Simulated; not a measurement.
## Equation of state of InTe

```yaml
crystal:
  lattice:
    - [3.88236, 0.00000, 0.00000]
    - [0.00000, 3.88236, 0.00000]
    - [0.00000, 0.00000, 3.88236]
  atoms:
    - { symbol: In, position: [0.00000, 0.00000, 0.00000] }
    - { symbol: Te, position: [0.50000, 0.50000, 0.50000] }
```

The cell is the one relaxed in the Materials Project (mp-2819), not relaxed further here; entries there can be hypothetical.

Spin–orbit coupling is left out, though it moves levels of the heavy atoms by tenths of an eV or more.

Levels of theory: DFT, PBEsol, all-electron LAPW, scalar-relativistic; DFT, PBEsol, PAW with the program's default frozen-core files, scalar-relativistic.

For LAPW: a Γ-centred 11×11×11 k mesh, Fermi–Dirac smearing of 0.05 eV, basis error target 0.5 meV/atom, no spin polarisation. PAW takes a cutoff of 420 eV at this cell (files made with PBE, cores remade for this functional). The runs share mesh, smearing and spin set-up. Plane-wave (PAW) pressures include the program's estimate of the Pulay term.

The cell above is scaled evenly, with fractional coordinates and shape held.

```tsv
V/V(cell)	V (Å³/atom)	P, LAPW (GPa)	P, PAW (GPa)
0.9500	27.796	-0.86	-0.87
0.9750	28.527	-1.83	-1.84
1.0000	29.259	-2.68	-2.68
1.0250	29.990	-3.43	-3.44
1.0500	30.722	-4.09	-4.09
```

Timing: 10 timed runs behind this (inputs of 2 atoms) needed 4.6 to 26 s of wall time each (median 13 s), on one thread of Arm Neoverse V2. Launch command: `dft run input.yaml --threads 1 --pin off --max-ram 2048MiB --backend cpu --events-out ev --progress --plain --runs-dir out`. The hosts were shared, so the times are rough. The program was a development build.
